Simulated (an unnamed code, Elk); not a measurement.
**Zn L3-edge absorption of ZnS**

```
Zn S
1.0
     0.00000    2.70465    2.70465
     2.70465    0.00000    2.70465
     2.70465    2.70465    0.00000
Zn S
1 1
Cartesian
  0.0000 0.0000 0.0000
  4.0570 4.0570 4.0570
```

Atom numbers follow the list: Zn1, S2.

The cell is COD entry 9000107, as deposited and not checked against the literature; nothing was relaxed.

Level of theory: DFT, PBE, all-electron APW+lo, Dirac cores, scalar-relativistic bands with second-variational spin-orbit coupling (Elk 11.2.3 with local patches).

Sampling and basis: a Γ-centred 9×9×9 k mesh, Fermi–Dirac smearing of 0.272 eV, R·Kmax = 8 on the mean sphere radius, lmax = 10, no spin polarisation; Elk's stock basis has no local orbital for empty d or f shells, so empty levels can lie too high; the unnamed code's LAPW agrees with Elk's plain run of this crystal within 0.15 eV in the gap (where the two part, Elk's levels and gaps are left out); second-variational spin–orbit splittings of p shells run somewhat low.

The Zn 2p shell is put among the bands by a local orbital, and Im ε is summed over dipole transitions between independent particles: no core hole and no many-body shifts, Lorentzian width 0.27 eV, then smoothed by a Gaussian of σ = 0.45 eV. The mean is that of the xx, yy and zz components. Energies count from the threshold (the core level to the lowest empty state), 994 eV on the Kohn–Sham scale; measured edges lie higher. Transitions from the deeper spin–orbit partner start 23.5 eV higher and lie outside the range shown. Heights depend on the basis. Peak positions grow less certain, by 1 to 2 eV, past some 12 eV over an onset, and fine ripples come from the finite k mesh.

Intensity scaled to 100 at the maximum of the mean:

| E − threshold (eV) | mean |
| --- | --- |
| -1.3 | 3 |
| 0.0 | 6 |
| 1.2 | 32 |
| 2.5 | 94 |
| 3.8 | 82 |
| 5.1 | 77 |
| 6.4 | 74 |
| 7.6 | 80 |
| 8.9 | 90 |
| 10.2 | 80 |
| 11.5 | 94 |
| 12.7 | 88 |
| 14.0 | 95 |
| 15.3 | 89 |
| 16.6 | 88 |
| 17.9 | 90 |

Q: List the distinct peaks of the mean spectrum (prominence of 5 units or more within this range), on the full energy grid.

A: 2.5 eV (94), 9.1 eV (91), 11.5 eV (94), 13.4 eV (100), 17.2 eV (97).

Wall-clock times with 2 atoms in the input: unnamed code, 17 s, on one thread of Arm Neoverse N1 (where recorded). Some hosts were shared with other jobs. The unnamed code was a development build.
